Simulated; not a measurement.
# TiRh: the change of energy above lowest point and pressure with volume scale

Results calculated with an electronic-structure code, not measured. Free energy against uniform scaling of the volume at fixed shape and fractions; periodic cell, basis, potentials, k mesh and filling as listed.

The cell before it is scaled or strained (space group P4/mmm, No. 123):
```
TiRh
1.0
      2.9880     0.0000     0.0000
      0.0000     2.9880     0.0000
      0.0000     0.0000     3.3500
Ti Rh
1 1
Direct
  0.50000 0.50000 0.50000
  0.00000 0.00000 0.00000
```

Settings of every row: functional PBE; dispersion none; potentials PAW; wave cutoff 489.8 eV; density cutoff 1959.2 eV; k mesh 8x8x7; k shift 0x0x0; occupations fermi dirac; smearing width 0.15 eV; spin none.

Limits: coarse k mesh, up to 40 meV an atom off.

| row | volume scale | V (Å³/atom) | energy above lowest point (meV/atom) | pressure (GPa) |
| --- | --- | --- | --- | --- |
| 1 | 0.9 | 13.459 | 116.3 | 26.26 |
| 2 | 0.925 | 13.833 | 64.2 | 18.59 |
| 3 | 0.95 | 14.207 | ? | ? |
| 4 | 0.975 | 14.581 | 8 | 6.04 |
| 5 | 1 | 14.955 | 0 | 0.93 |
| 6 | 1.025 | 15.329 | 3.2 | -3.53 |
| 7 | 1.05 | 15.702 | 16.1 | -7.43 |
| 8 | 1.075 | 16.076 | 37.4 | -10.82 |
| 9 | 1.1 | 16.45 | 66.2 | -13.78 |

Question: what energy above lowest point and pressure should row 3 give?

Worked fit of energy above lowest point. Take u = (V_r/V)^(2/3) − 1 with V_r = 15.142 Å³ an atom, which is twice the finite (Eulerian) strain; such expansions in the strain, on which the Birch-Murnaghan equation of state is built, carry the rest volume and the bulk modulus. The shown rows have u = 0.08172, 0.06213, 0.02549, 0.00832, -0.00815, -0.02392, -0.03912, -0.05374. Least squares give energy above lowest point = 0.32 − 195.3 × u + 19411 × u² + 4283 × u³ meV/atom; a parabola predicts inner rows, each left out in turn, worse (root mean square 0.31 against 0.07 meV/atom). The rows lie off it by 0.0, 0.1, 0.0, 0.0, 0.0, 0.1, 0.0, 0.0. Its lowest point lies at u = 0.0050, or V = 15.03 Å³ an atom, and the curvature there gives the bulk modulus at fixed shape and fractions, B = (4/9)(1 + u)² E″(u)/V = 186 GPa. Letting shape and atoms relax would as a rule lower it, by much in layered, chain or molecular crystals. The withheld row has u = 0.04341, so the fit gives 0.32 − 195.3 × (0.04341) + 19411 × (0.04341)² + 4283 × (0.04341)³ = 28.8 meV/atom.

The calculation gave 28.8 meV/atom. The fit meets it to the printed digit.

Worked fit of pressure. Take u = (V_r/V)^(2/3) − 1 with V_r = 15.142 Å³ an atom, which is twice the finite (Eulerian) strain; such expansions in the strain, on which the Birch-Murnaghan equation of state is built, carry the rest volume and the bulk modulus. The shown rows have u = 0.08172, 0.06213, 0.02549, 0.00832, -0.00815, -0.02392, -0.03912, -0.05374. Least squares give pressure = −1.379 + 270.95 × u + 777.7 × u² + 556 × u³ GPa; a parabola predicts inner rows, each left out in turn, worse (root mean square 0.041 against 0.0061 GPa). The rows lie off it by 0.00, 0.00, 0.00, 0.00, 0.01, -0.01, 0.00, 0.00. The pressure vanishes at u = 0.0050, or V = 15.03 Å³ an atom, and there the bulk modulus at fixed shape and fractions is B = −V dP/dV = (2/3)(1 + u) dP/du = 187 GPa. Letting shape and atoms relax would as a rule lower it, by much in layered, chain or molecular crystals. The withheld row has u = 0.04341, so the fit gives −1.379 + 270.95 × (0.04341) + 777.7 × (0.04341)² + 556 × (0.04341)³ = 11.89 GPa.

The calculation gave 11.89 GPa. The fit meets it to the printed digit.

Run times: 9 timed runs behind this (inputs of 2 atoms) took 0.91 to 1.4 s of wall time each (median 1.1 s), on one thread of Intel Xeon 6975P-C (Granite Rapids). The hosts were shared, so the times are rough. The program was a development build.
